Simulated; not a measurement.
Crystal: CuPd (Skaergaardite).

```xyz
2
Lattice="2.9880 0.0000 0.0000 0.0000 2.9880 0.0000 0.0000 0.0000 2.9880" Properties=species:S:1:pos:R:3 pbc="T T T"
Pd    1.4940    1.4940    1.4940
Cu    0.0000    0.0000    0.0000
```

Base run:

| Property | Result |
| --- | --- |
| Program | unnamed code |
| Functional | PBEsol |
| Potentials or basis | all-electron LAPW, scalar-relativistic |
| Cutoff | 296 eV (chosen from the basis error) |
| Basis error allowed | 0.001 eV/atom |
| k mesh | 9 × 9 × 9 |
| Occupations | fermi-dirac, width 0.05 eV |
| Spin | no spin polarisation |

Its results: pressure -4.6 GPa.

**Question.** The run is repeated on the same cell with these changes: functional from PBEsol to r2SCAN. What comes out?

**Answer.** Pressure -1.3 GPa.

Wall-clock times with 2 atoms in the input: PBEsol band structure, 15 s; r2SCAN band structure, 18 s. They ran on one thread of Arm Neoverse V2. Each time covers all that its run computed. The hosts were shared, and the program was a development build.
